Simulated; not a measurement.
Runs of the program on Sb. Symmetry: P6_3/mmc, No. 194, hexagonal system. The conventional cell has a = 3.355 Å, b = 3.355 Å, c = 5.470 Å, α = 90.00°, β = 90.00°, γ = 120.00°. Around Sb (site symmetry -6m2) lie 12 Sb at 3.35 Å. This isn't the form of Sb at room conditions, which is rhombohedral.

| task | level | cutoff (eV) | pressure (GPa) | V0 of scaled cells (Å³/atom) | B0 (GPa) |
| --- | --- | --- | --- | --- | --- |
| equation of state | LDA | - | - | 25.54 | (a) |
| band structure | PBE | 156 | 1.5 | - | - |
| equation of state | PBEsol | - | - | 25.99 | (c) |
| equation of state | r2SCAN | - | - | (b) | 61 |
| band structure | PBEsol | 156 | -1.6 | - | - |

Alike in all rows: potentials or basis all-electron LAPW, scalar-relativistic; no spin polarisation; cell as given; k mesh 9 × 9 × 5; smearing fermi-dirac 0.05 eV; basis error allowed 0.001 eV/atom.

Problem. Estimate the missing entries.

Solution. (a) 68; (b) 26.94; (c) 66.

Caveats: the cell was scaled at fixed shape and fractional positions, which overstates the stiffness of a crystal with free parameters, most of all of layers and chains (some runs).

Time and hardware: 5 timed runs behind this (inputs of 2 atoms) took 6.8 to 40 s of wall time each (median 31 s), on one thread of Intel Xeon Platinum 8488C (Sapphire Rapids). Among them: PBE band structure, 6.8 s; r2SCAN equation of state, 40 s. Each time covers all that its run computed. The hosts were shared, and the program was a development build.
